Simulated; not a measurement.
**BaCeO3**

Computed with an electronic-structure code (plane waves, PAW, 420 eV cutoff): PBE, scalar-relativistic, no spin polarisation, 6×6×6 k-mesh, Gaussian smearing of 0.05 eV. The datasets are the program's generated set soft_2.

```xyz
10
Lattice="3.1491 1.8181 5.0796 -3.1491 1.8181 5.0796 0.0000 -3.6362 5.0796" Properties=species:S:1:pos:R:3 pbc="T T T"
Ba    0.0000    0.0000   11.4292
Ba    0.0000    0.0000    3.8097
Ce    0.0000    0.0000    0.0000
Ce    0.0000    0.0000    7.6195
O     0.4563   -1.8181    6.3496
O    -1.8027    0.5139    6.3496
O     1.3464    1.3042    6.3496
O    -0.4563    1.8181    8.8894
O     1.8027   -0.5139    8.8894
O    -1.3464   -1.3042    8.8894
```

The chain of runs began from a cell as deposited in COD, expanded in volume.

Problem. Which orbitals make up the states within about 0.6 eV of each band edge?

Solution. Valence edge: O 2p 84 %, Ce 4f 10 %. Conduction edge: Ce 4f 96 %. Shares are among the projected shells; the gap is 2.21 eV.

Density of states (tetrahedra, averaged over 0.5 eV; states/eV per cell of 10 atoms; energy in eV from the Fermi level; projections on Löwdin-orthogonalised atomic orbitals, summed over sites):

| E | total | O 2p | Ce 4f | Ce 5d | Ba 6s | Ce 6s |
| --- | --- | --- | --- | --- | --- | --- |
| -4.10 | 1.2 | 0.8 | 0.0 | 0.3 | 0.0 | 0.0 |
| -3.60 | 8.8 | 6.2 | 0.1 | 1.9 | 0.2 | 0.1 |
| -3.10 | 11.2 | 8.3 | 0.2 | 1.8 | 0.1 | 0.2 |
| -2.60 | 15.0 | 12.0 | 0.7 | 1.4 | 0.1 | 0.1 |
| -2.10 | 17.6 | 14.9 | 1.3 | 0.4 | 0.1 | 0.1 |
| -1.60 | 14.4 | 12.3 | 1.1 | 0.2 | 0.0 | 0.0 |
| -1.10 | 3.8 | 2.9 | 0.6 | 0.0 | 0.0 | 0.0 |
| -0.60 | 0.0 | 0.0 | 0.0 | 0.0 | 0.0 | 0.0 |
| -0.10 | 0.0 | 0.0 | 0.0 | 0.0 | 0.0 | 0.0 |
| 0.40 | 0.0 | 0.0 | 0.0 | 0.0 | 0.0 | 0.0 |
| 0.90 | 8.0 | 0.0 | 7.9 | 0.0 | 0.0 | 0.0 |
| 1.40 | 32.3 | 1.1 | 30.6 | 0.2 | 0.0 | 0.0 |
| 1.90 | 13.1 | 1.7 | 10.9 | 0.1 | 0.0 | 0.0 |
| 2.40 | 2.6 | 0.6 | 2.0 | 0.0 | 0.0 | 0.0 |
| 2.90 | 0.0 | 0.0 | 0.0 | 0.0 | 0.0 | 0.0 |
| 3.40 | 0.1 | 0.0 | 0.0 | 0.0 | 0.0 | 0.0 |
| 3.90 | 1.3 | 0.1 | 0.0 | 0.8 | 0.0 | 0.0 |
| 4.40 | 7.5 | 0.6 | 0.1 | 3.8 | 0.2 | 0.2 |
| 4.90 | 10.1 | 0.9 | 0.1 | 3.5 | 0.6 | 0.5 |

The gap runs from the anion's p states to empty Ce levels; semilocal functionals put empty 4f levels too low, so the gap to them is too small.

Spin–orbit coupling, which matters for such heavy elements, is left out.

The PBE single point behind this (10 atoms in its input) took 27 s of wall time on 4 threads of Intel Xeon Platinum 8259CL (Skylake/Cascade Lake), with a peak memory of 1.2 GiB. Command: `dft run input.yaml --threads 4 --pin off --max-ram 8192MiB --backend cpu --events-out ev --progress --plain --runs-dir out`. The host was shared, so the time is rough. The program was a development build.
